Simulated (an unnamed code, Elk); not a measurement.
# ZnS: Kohn–Sham core eigenvalues

```
Zn S
1.0
     0.00000    2.70465    2.70465
     2.70465    0.00000    2.70465
     2.70465    2.70465    0.00000
Zn S
1 1
Direct
  0.00000 0.00000 0.00000
  0.75000 0.75000 0.75000
```

Atom numbers follow the list: Zn1, S2.

The cell is COD entry 9000107, as deposited and not checked against the literature; nothing was relaxed.

All numbers below come from DFT, PBE, all-electron APW+lo, Dirac cores, scalar-relativistic bands in Elk 11.2.3 with local patches.

The runs use a Γ-centred 9×9×9 k mesh, Fermi–Dirac smearing of 0.0272 eV, R·Kmax = 8 on the mean sphere radius, lmax = 10, no spin polarisation; local orbitals for empty d or f shells were added to the species files; the unnamed code's LAPW agrees with Elk's plain run of this crystal within 0.15 eV in the gap (where the two part, Elk's levels and gaps are left out).

Levels are Kohn–Sham eigenvalues in eV below the valence-band top. Cores are solved by the Dirac equation on point nuclei, without Breit or QED terms; the bands are scalar-relativistic. These are initial-state values: measured binding energies are usually larger (except deep s levels of the heaviest atoms), while splittings and shifts carry over better.

Zn1 (sphere radius 2.12 bohr, 28.38 e inside): 1s 9519.0, 2s 1153.58, 2p1/2 1015.36, 2p3/2 991.48, 3s 124.85

**Question.** List the core levels of S2.

**Answer.** 1s 2398.5, 2s 204.67, 2p1/2 150.29, 2p3/2 149.03.

**Question.** What are the spin–orbit splittings of the core shells of S2?

**Answer.** 2p 1.3 eV.

Shifts from these values (positive: deeper below the valence-band top) under changes of the run:

| change | Zn1 1s (eV) | Zn1 3s (eV) | S2 1s (eV) | S2 2p3/2 (eV) |
| --- | --- | --- | --- | --- |
| volume scaled by 0.94 | +0.14 | +0.17 | +0.08 | +0.11 |
| volume scaled by 0.98 | +0.04 | +0.05 | +0.02 | +0.03 |
| volume scaled by 1.01 | -0.02 | -0.02 | -0.01 | -0.02 |
| volume scaled by 1.04 | -0.07 | -0.09 | -0.04 | -0.06 |
| volume scaled by 0.96 | +0.09 | +0.11 | +0.05 | +0.07 |
| volume scaled by 0.99 | +0.02 | +0.03 | +0.01 | +0.02 |
| volume scaled by 1.02 | -0.04 | -0.05 | -0.02 | -0.03 |
| volume scaled by 1.06 | -0.10 | -0.13 | -0.06 | -0.09 |

Wall-clock times with 2 atoms in the input: unnamed code, 17 s, on one thread of Arm Neoverse N1 or Intel Xeon Platinum 8259CL (Skylake/Cascade Lake), where recorded. The times give a sense of scale. Some hosts were shared with other jobs. The unnamed code was a development build.
